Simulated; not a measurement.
## FeO: the effect of functional

FeO:

```
CELL_PARAMETERS angstrom
-1.58045 1.58045 2.05523
1.58045 -1.58045 2.05523
1.58045 1.58045 -2.05523
ATOMIC_POSITIONS crystal
Fe 0.00000 0.00000 0.00000
O 0.50000 0.50000 0.00000
```

The cell comes from a database or a generator and needn't be the stable form of this composition.

The cell isn't the ideal one: volume scaled by 0.96.

Alike in all runs:

```yaml
Program: an electronic-structure code
Task: single point
Potentials_or_basis: all-electron LAPW, scalar-relativistic
Cutoff: 387 eV (chosen from the basis error)
Basis_error_allowed: 0.001 eV/atom
k_mesh: 12 × 12 × 12
Occupations: fermi-dirac, width 0.05 eV
Spin: collinear spin, ferromagnetic start
Starting_moments: "[3.0, 0.0] μB"
```

```tsv
functional	pressure (GPa)	moment (μB)
LDA	?	?
PBEsol	-10.4	4.00
r2SCAN	-6.0	4.00
```

Task: What does the run with functional LDA give?

Result: Pressure -17.4 GPa; moment 3.99 μB.

Caveats: a cell with one magnetic atom can't hold antiferromagnetic order, which such compounds often take.

Wall time of the runs with 2 atoms in the input: PBEsol single point, 11 s; LDA single point, 11 s; r2SCAN single point, 2.5 min. They ran on 2 threads of AMD EPYC 9R45 (Zen 5). The times give a sense of scale, and aren't a controlled comparison. The hosts were shared, so the times are rough. The program was a development build.
